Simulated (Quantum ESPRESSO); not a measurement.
A calculation with Quantum ESPRESSO 7.5 of ZnGeP2 (ASE script, structure from a P1 CIF):

run.py

```python
import numpy as np
from ase.calculators.espresso import Espresso, EspressoProfile
from ase.io import read

atoms = read('ZnGeP2.cif')

input_data = {
    'control': {'calculation': 'scf', 'prefix': 'pwscf', 'outdir': './tmp', 'tprnfor': True, 'tstress': True, 'disk_io': 'nowf'},
    'system': {'ecutwfc': 55.0, 'ecutrho': 440.0, 'nbnd': 57, 'occupations': 'smearing', 'smearing': 'fd', 'degauss': 0.00367493},
    'electrons': {'conv_thr': 1.6e-09, 'electron_maxstep': 120, 'mixing_beta': 0.5},
}
pseudopotentials = {'Zn': 'Zn_pbe_v1.uspp.F.UPF', 'Ge': 'ge_pbe_v1.4.uspp.F.UPF', 'P': 'P.pbe-n-rrkjus_psl.1.0.0.UPF'}
profile = EspressoProfile(command='mpirun -n 2 pw.x -nk 2', pseudo_dir='pseudo')
dft = Espresso(profile=profile, input_data=input_data, pseudopotentials=pseudopotentials, kpts=(7, 7, 7), koffset=(0, 0, 0))
atoms.calc = dft

print(f'energy {atoms.get_potential_energy():.8f} eV')
print('forces (eV/A)')
print(np.round(atoms.get_forces(), 6))
print('stress (eV/A^3, Voigt)')
print(np.round(atoms.get_stress(), 8))
print(f'Fermi level {dft.get_fermi_level():.4f} eV')
```

The input ZnGeP2.cif:

```cif
data_ZnGeP2
_cell_length_a 6.62194835
_cell_length_b 6.62194835
_cell_length_c 6.62194835
_cell_angle_alpha 131.30555685
_cell_angle_beta 131.30555685
_cell_angle_gamma 71.32806079
_space_group_name_H-M_alt 'P1'
_space_group_name_Hall 'P 1'
_space_group_IT_number 1
loop_
_space_group_symop_operation_xyz
'x,y,z'
loop_
_atom_site_label
_atom_site_type_symbol
_atom_site_symmetry_multiplicity
_atom_site_Wyckoff_symbol
_atom_site_fract_x
_atom_site_fract_y
_atom_site_fract_z
_atom_site_occupancy
Ge1 Ge 1 a 0.2500000000 0.7500000000 0.5000000000 1
Ge2 Ge 1 a 0.5000000000 0.5000000000 0.0000000000 1
Zn1 Zn 1 a 0.7500000000 0.2500000000 0.5000000000 1
Zn2 Zn 1 a 0.0000000000 0.0000000000 0.0000000000 1
P1 P 1 a 0.1390000000 0.6250000000 0.0140000000 1
P2 P 1 a 0.8750000000 0.8610000000 0.4860000000 1
P3 P 1 a 0.6110000000 0.1250000000 0.9860000000 1
P4 P 1 a 0.3750000000 0.3890000000 0.5140000000 1
```

Potentials or basis: SSSP 1.3 efficiency PBE.

Command:

```console
$ OMP_NUM_THREADS=1 python run.py
```

Question: Write the same calculation in another form: native input, structure typed inline.

Answer: As run:

File pw.in:

```
&CONTROL
  calculation = 'scf'
  prefix = 'pwscf'
  outdir = './tmp'
  pseudo_dir = './pseudo'
  tprnfor = .true.
  tstress = .true.
  disk_io = 'nowf'
/
&SYSTEM
  ibrav = 0
  nat = 8
  ntyp = 3
  ecutwfc = 55
  ecutrho = 440
  nbnd = 57
  occupations = 'smearing'
  smearing = 'fd'
  degauss = 0.00367493
/
&ELECTRONS
  conv_thr = 1.6d-09
  electron_maxstep = 120
  mixing_beta = 0.5
/
ATOMIC_SPECIES
Ge    72.6300 ge_pbe_v1.4.uspp.F.UPF
Zn    65.3800 Zn_pbe_v1.uspp.F.UPF
P     30.9738 P.pbe-n-rrkjus_psl.1.0.0.UPF
CELL_PARAMETERS angstrom
  -2.7300000000    2.7300000000    5.3800000000
   2.7300000000   -2.7300000000    5.3800000000
   2.7300000000    2.7300000000   -5.3800000000
ATOMIC_POSITIONS crystal
Ge     0.2500000000    0.7500000000    0.5000000000
Ge     0.5000000000    0.5000000000    0.0000000000
Zn     0.7500000000    0.2500000000    0.5000000000
Zn     0.0000000000    0.0000000000    0.0000000000
P      0.1390000000    0.6250000000    0.0140000000
P      0.8750000000    0.8610000000    0.4860000000
P      0.6110000000    0.1250000000    0.9860000000
P      0.3750000000    0.3890000000    0.5140000000
K_POINTS automatic
7 7 7 0 0 0
```

Potentials or basis: SSSP 1.3 efficiency PBE.

Command:

```sh
$ OMP_NUM_THREADS=1 mpirun -n 2 pw.x -nk 2 -in pw.in > pw.out
```

Both were run:

|  | ASE script, structure from a P1 CIF | native input, structure typed inline |
| --- | --- | --- |
| Pressure | 2.3 GPa | 2.3 GPa |
| Largest force | 0.696 eV/Å | 0.696 eV/Å |
| Band gap on the k mesh | 1.34 eV, indirect (least direct gap 1.48 eV) | 1.34 eV, indirect (least direct gap 1.48 eV) |

Keys that steer only the numerical path or the files written may differ.

Caveat: an odd mesh through Γ misses points on the zone boundary, where band edges often lie.

Cost: of two timed runs behind this (PBE single point; inputs of 8 atoms), the shorter took 5 min of wall time and the longer 11 min, on 2 MPI ranks of Arm Neoverse V1. The hosts were shared with other jobs.
